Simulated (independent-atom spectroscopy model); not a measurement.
# Simulated characterisation of Ta₂NiSe₅

Density 7.299 g/cm³ (from a DFT-relaxed cell); formula mass 815 g/mol; mass fractions Ta 44.4 %, Ni 7.2 %, Se 48.4 %.

**Microprobe k-ratios.** Simulated microprobe data: single-scattering Monte Carlo (8000 tracks, Dirac elastic cross sections, Joy-Luo stopping), k-ratios against notional pure-element standards, absorption on the way out, no fluorescence or Coster-Kronig feeding. H to Be give no line.

Beam 20 keV at normal incidence, take-off angle 40°.

| line | mass share (%) | k-ratio | k / mass fraction | escaping fraction | mean depth (nm) |
| --- | --- | --- | --- | --- | --- |
| Ta Lα | 44.4 | 0.411 | 0.93 | 0.97 | 290 |
| Ni Kα | 7.2 | 0.0818 | 1.14 | 0.95 | 310 |
| Se Lα | 48.4 | 0.401 | 0.83 | 0.51 | 400 |

**Electron backscattering and penetration.** Simulated by single-scattering Monte Carlo in a thick homogeneous target (6000 tracks per energy, so values carry statistical noise): Dirac partial-wave elastic cross sections of free atoms and continuous slowing down by the Joy-Luo formula, without straggling or secondary electrons. Tracks are followed down to 3 % of the beam energy or 100 eV, whichever is larger.

Beam tilt 0° from the normal.

| beam (keV) | backscatter coefficient | mean exit energy / beam energy | depth holding 99 % of tracks (nm) | median deposition depth (nm) | radius holding 90 % of exits (nm) |
| --- | --- | --- | --- | --- | --- |
| 3 | 0.37 | 0.71 | 76 | 22 | 37 |
| 7 | 0.37 | 0.73 | 250 | 76 | 130 |
| 10 | 0.38 | 0.73 | 440 | 130 | 230 |

Cost: of two timed runs behind this (inputs of 16 atoms), the shorter needed 0.45 s of wall time and the longer 0.59 s, on one thread of Intel Xeon at 2.6 GHz (Ice Lake). The hosts were shared, so the times are rough.
